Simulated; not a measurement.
# MnSe (F-43m): further runs, part 2 of 2

### 4 Single point, revPBE+U, non-collinear spin, random start

File input.yaml:

```yaml
crystal:
  lattice:
    - [0.0, 2.91, 2.91]
    - [2.91, 0.0, 2.91]
    - [2.91, 2.91, 0.0]
  atoms:
    - { symbol: Se, position: [0.75, 0.75, 0.75] }
    - { symbol: Mn, position: [0.0, 0.0, 0.0], spin: 3.82, spin_axis: [0.22566, -0.3076, 0.92437] }
kpoints:
  mp_grid: { grid: [6, 6, 6] }
scf:
  occupations: { method: cold, width: 0.15 }
  mixing: { algorithm: broyden, beta: 0.3 }
hamiltonian:
  xc: revpbe
  pseudopotentials: { kind: all_electron, lapw: { basis_error: 0.0005 } }
  hubbard:
    sites: [{ species: Mn, l: d, u_eff: 3.5 }]
    double_counting: fll
    projectors: atomic
magnetization:
  noncollinear: true
output:
  forces: true
  stress: true
  eigenvalues: true
  hubbard: {}
```

Potentials or basis: all-electron LAPW, scalar-relativistic.

Started as:

```sh
$ dft run input.yaml --threads 2 --pin off --max-ram 6144MiB --backend cpu --events-out ev --progress --plain --runs-dir out
```

It took 6.4 min on 2 threads of Arm Neoverse V2, shared host; peak memory 1.7 GiB.

It converged, with:

```
Free energy            : -97661.4151 eV
Pressure               : 8.7 GPa
Band gap on the k mesh : 0.76 eV, direct
Net moment             : 5.00 μB per cell
Absolute moment        : 5.00 μB per cell
```

Levels at points of the mesh, in eV from the valence-band top:
| k point | band 36 | band 37 | band 38 | band 39 | band 40 | band 41 | band 42 | band 43 |
| --- | --- | --- | --- | --- | --- | --- | --- | --- |
| (0.00, 0.00, 0.00) | -2.44 | 0.00 | 0.00 | 0.00 | 0.76 | 1.86 | 2.18 | 2.18 |
| (0.00, 0.00, -0.50) | -2.51 | -2.51 | -1.06 | -1.06 | 1.81 | 2.22 | 2.22 | 2.53 |
| (0.00, -0.50, 0.00) | -2.51 | -2.51 | -1.06 | -1.06 | 1.81 | 2.22 | 2.22 | 2.53 |
| (0.00, -0.50, -0.50) | -2.94 | -2.94 | -2.63 | -2.63 | 0.95 | 1.93 | 2.24 | 2.24 |
| (-0.50, 0.00, 0.00) | -2.51 | -2.51 | -1.06 | -1.06 | 1.81 | 2.22 | 2.22 | 2.53 |
| (-0.50, 0.00, -0.50) | -2.94 | -2.94 | -2.63 | -2.63 | 0.95 | 1.93 | 2.24 | 2.24 |
| (-0.50, -0.50, 0.00) | -2.94 | -2.94 | -2.63 | -2.63 | 0.95 | 1.93 | 2.24 | 2.24 |
| (-0.50, -0.50, -0.50) | -2.51 | -2.51 | -1.06 | -1.06 | 1.81 | 2.22 | 2.22 | 2.53 |

Moments on the atoms (μB; x, y, z):
```
Se   0.02 -0.03  0.10
Mn   0.96 -1.31  3.94
```

Caveat: the magnetic state may not be the lowest; the program listed the state as in doubt; U is the effective U less J, on atomic orbitals that reach past the spheres; a cell with one magnetic atom can't hold antiferromagnetic order, which such compounds often take.

### 5 Band structure, revPBE-LDA, non-collinear spin, ferromagnetic start, spin-orbit coupling

File input.yaml:

```yaml
crystal:
  lattice:
    - [0.0, 2.91, 2.91]
    - [2.91, 0.0, 2.91]
    - [2.91, 2.91, 0.0]
  atoms:
    - { symbol: Se, position_ang: [4.365, 4.365, 4.365] }
    - { symbol: Mn, position_ang: [0.0, 0.0, 0.0], spin: 3.999, spin_axis: [0.57735, 0.57735, 0.57735] }
kpoints:
  mp_grid: { grid: [6, 6, 6] }
  band_path:
    path:
      - [0.0, 0.0, 0.0]
      - [0.5, 0.0, 0.5]
      - [0.5, 0.25, 0.75]
      - [0.375, 0.375, 0.75]
      - [0.0, 0.0, 0.0]
      - [0.5, 0.5, 0.5]
      - [0.625, 0.25, 0.625]
      - [0.5, 0.25, 0.75]
    npoints: 8
scf:
  occupations: { method: fermi_dirac, width: 0.1 }
hamiltonian:
  xc: { exchange: revpbe, correlation: lda }
  pseudopotentials: { kind: all_electron, lapw: { basis_error: 0.003 } }
magnetization:
  noncollinear: true
  spin_orbit: true
output:
  forces: true
  stress: true
  eigenvalues: true
```

Potentials or basis: all-electron LAPW, relativistic spinors.

Started as:

```sh
$ dft run input.yaml --threads 2 --pin off --max-ram 6144MiB --backend cpu --events-out ev --progress --plain --runs-dir out
```

Run time: 1.7 min. Hardware: 2 threads of Arm Neoverse V2, shared host; peak memory 0.55 GiB.

The run converged. Its results:

| Quantity | Value |
| --- | --- |
| Free energy | -97732.0369 eV |
| Pressure | 8.7 GPa |
| Band gap along the path | none (metal or under the smearing width) |
| Net moment | 4.85 μB per cell |
| Absolute moment | 4.85 μB per cell |

Levels at the corners of the path, in eV from the Fermi level:
```tsv
point	band 37	band 38	band 39	band 40	band 41	band 42
Γ	0.23	0.31	0.40	0.72	0.72	1.06
X	-2.75	-2.13	-2.07	0.10	0.75	1.03
W	-2.85	-2.66	-1.80	0.07	0.51	0.98
K	-2.79	-2.30	-1.62	0.10	0.74	0.79
Γ	0.23	0.31	0.40	0.72	0.72	1.06
L	-2.85	-0.77	-0.64	0.72	0.78	0.82
U	-2.79	-2.30	-1.62	0.10	0.74	0.79
W	-2.85	-2.66	-1.80	0.07	0.51	0.98
```

Moments on the atoms (μB; x, y, z):
```
Se  0.10 0.10 0.10
Mn  2.33 2.33 2.33
```

Caveat: the magnetic state may not be the lowest; the k mesh is thin for a metal, which can move the energy by tens of meV per atom; a cell with one magnetic atom can't hold antiferromagnetic order, which such compounds often take; semilocal functionals often make such compounds metallic where correlation or magnetic order opens a gap, which also shifts bond lengths.

### 6 Projected density of states, PBEsol+U, non-collinear spin, ferromagnetic start, spin-orbit coupling

File input.yaml:

```yaml
crystal:
  lattice:
    - [0.0, 2.91, 2.91]
    - [2.91, 0.0, 2.91]
    - [2.91, 2.91, 0.0]
  atoms:
    - { symbol: Se, position: [0.75, 0.75, 0.75] }
    - { symbol: Mn, position: [0.0, 0.0, 0.0], spin: 4.0, spin_axis: [1.0, 0.0, 0.0] }
kpoints:
  mp_grid: { grid: [6, 6, 6] }
  band_path:
    path:
      - [0.0, 0.0, 0.0]
      - [0.5, 0.0, 0.5]
      - [0.5, 0.25, 0.75]
      - [0.375, 0.375, 0.75]
      - [0.0, 0.0, 0.0]
      - [0.5, 0.5, 0.5]
      - [0.625, 0.25, 0.625]
      - [0.5, 0.25, 0.75]
    npoints: 10
scf:
  occupations: { method: cold, width: 0.1 }
hamiltonian:
  xc: pbesol
  pseudopotentials: { kind: all_electron, lapw: { basis_error: 0.001 } }
  hubbard:
    sites: [{ species: Mn, l: d, u_eff: 3 }]
    double_counting: fll
    projectors: atomic
magnetization:
  noncollinear: true
  spin_orbit: true
output:
  forces: true
  stress: true
  eigenvalues: true
  fatbands: true
  dos: { projected: true, de: 0.2, e_range: [-10, 10] }
  populations: true
basis:
  ecutwfc: 260
```

Potentials or basis: all-electron LAPW, relativistic spinors.

Started as:

```sh
$ dft run input.yaml --threads 2 --pin off --max-ram 6144MiB --backend cpu --events-out ev --progress --plain --runs-dir out
```

Run time: 2.2 min. Hardware: 2 threads of Arm Neoverse V2, shared host; peak memory 0.61 GiB.

Results (log left out):

* Free energy: -97582.9862 eV
* Pressure: 3.9 GPa
* Band gap on the k mesh: 0.39 eV, direct
* Band gap along the path: 0.39 eV, direct
* Net moment: 5.00 μB per cell
* Absolute moment: 5.00 μB per cell
* Loewdin charges: Se -0.97; Mn +1.12 e

Levels at the corners of the path, in eV from the valence-band top:
| point | band 36 | band 37 | band 38 | band 39 | band 40 | band 41 | band 42 | band 43 |
| --- | --- | --- | --- | --- | --- | --- | --- | --- |
| Γ | -2.55 | -0.21 | -0.10 | 0.00 | 0.39 | 1.38 | 1.71 | 1.71 |
| X | -3.10 | -3.10 | -2.75 | -2.75 | 0.49 | 1.47 | 1.82 | 1.83 |
| W | -3.87 | -3.48 | -3.33 | -2.74 | 0.69 | 1.37 | 1.91 | 1.93 |
| K | -3.87 | -3.36 | -2.92 | -2.23 | 0.73 | 1.52 | 1.66 | 2.10 |
| Γ | -2.55 | -0.21 | -0.10 | 0.00 | 0.39 | 1.38 | 1.71 | 1.71 |
| L | -2.76 | -2.64 | -1.23 | -1.12 | 1.38 | 1.74 | 1.76 | 2.22 |
| U | -3.87 | -3.36 | -2.92 | -2.23 | 0.73 | 1.52 | 1.66 | 2.10 |
| W | -3.87 | -3.48 | -3.33 | -2.74 | 0.69 | 1.37 | 1.91 | 1.93 |

States per cell in windows of 1 eV (zero at the valence-band top; states under -8 eV left out):
| from (eV) | total | Mn2 3d j=2.5 | Mn2 3d j=1.5 | Se1 4p j=1.5 | Se1 4p j=0.5 | Mn2 4s j=0.5 | Se1 4s j=0.5 |
| --- | --- | --- | --- | --- | --- | --- | --- |
| -8.0 | 0.00 | 0.00 | 0.00 | 0.00 | 0.00 | 0.00 | 0.00 |
| -7.0 | 1.70 | 0.69 | 0.49 | 0.28 | 0.18 | 0.06 | 0.00 |
| -6.0 | 3.09 | 1.56 | 1.09 | 0.22 | 0.14 | 0.07 | 0.01 |
| -5.0 | 1.71 | 0.33 | 0.21 | 0.55 | 0.34 | 0.21 | 0.04 |
| -4.0 | 1.69 | 0.17 | 0.12 | 0.78 | 0.50 | 0.06 | 0.02 |
| -3.0 | 1.78 | 0.20 | 0.13 | 0.99 | 0.36 | 0.03 | 0.01 |
| -2.0 | 0.86 | 0.11 | 0.06 | 0.46 | 0.18 | 0.01 | 0.01 |
| -1.0 | 0.18 | 0.02 | 0.02 | 0.11 | 0.03 | 0.00 | 0.00 |
| 0.0 | 0.43 | 0.20 | 0.14 | 0.00 | 0.00 | 0.00 | 0.00 |
| 1.0 | 2.68 | 1.42 | 0.96 | 0.03 | 0.02 | 0.06 | 0.02 |
| 2.0 | 2.20 | 0.99 | 0.58 | 0.13 | 0.06 | 0.16 | 0.05 |
| 3.0 | 0.94 | 0.08 | 0.05 | 0.08 | 0.04 | 0.23 | 0.03 |
| 4.0 | 1.35 | 0.05 | 0.03 | 0.10 | 0.05 | 0.32 | 0.03 |
| 5.0 | 1.18 | 0.04 | 0.03 | 0.06 | 0.03 | 0.15 | 0.01 |
| 6.0 | 0.22 | 0.01 | 0.01 | 0.01 | 0.01 | 0.04 | 0.00 |
| 7.0 | 0.00 | 0.00 | 0.00 | 0.00 | 0.00 | 0.00 | 0.00 |

Moments on the atoms (μB; x, y, z):
```
Se  0.13 0.00 0.00
Mn  4.22 0.00 0.00
```

Caveat: the magnetic state may not be the lowest; U is the effective U less J, on atomic orbitals that reach past the spheres; a cell with one magnetic atom can't hold antiferromagnetic order, which such compounds often take. The state reached can hang on the start; a lower one may exist.

### 7 Overview

```csv
task,level,potentials or basis,spin,U,k mesh,cutoff (eV),smearing,start of the occupations,double counting,hubbard projectors,moments locked,scf mixing algorithm,basis error allowed,other keys,gap on the mesh (eV),pressure (GPa),moment (μB)
projected density of states,LDA+U,"all-electron LAPW, inner shells corrected to Dirac's equation","collinear, ferromagnetic start, moments held on the sites",Mn d U = 3 eV,8 × 8 × 8,309,fermi-dirac 0.1 eV,random,fll,ortho-atomic,"each atom's moment, at its start value",-,0.0005 eV/atom,-,-,-,4.74
single point,revPBE+U,"all-electron LAPW, scalar-relativistic","non-collinear, random start",Mn d U = 3.5 eV,6 × 6 × 6,309,cold 0.15 eV,auto,fll,atomic,-,broyden,0.0005 eV/atom,scf.mixing.algorithm = broyden; scf.mixing.beta = 0.3,0.76,8.7,5.00
band structure,revPBE-LDA,"all-electron LAPW, relativistic spinors","non-collinear, ferromagnetic start, SOC",-,6 × 6 × 6,249,fermi-dirac 0.1 eV,-,-,-,-,-,0.003 eV/atom,hamiltonian.pseudopotentials.lapw.basis_error = 0.003,-,8.7,4.85
projected density of states,PBEsol+U,"all-electron LAPW, relativistic spinors","non-collinear, ferromagnetic start, SOC",Mn d U = 3 eV,6 × 6 × 6,260,cold 0.1 eV,auto,fll,atomic,-,-,0.001 eV/atom,basis.ecutwfc = 260,0.39,3.9,5.00
```

Alike in all rows: cell as given.

Caveats: the magnetic state may not be the lowest; a cell with one magnetic atom can't hold antiferromagnetic order, which such compounds often take; U is the effective U less J, on atomic orbitals that reach past the spheres (some runs); the typed start of the occupations wasn't kept (some runs); the SCF stop doesn't bound the stress (some runs); each atom's moment is held at its typed value, so this isn't a free magnetic state (some runs); the program listed the state as in doubt (some runs).

Compare energies only between runs with the same functional and basis.
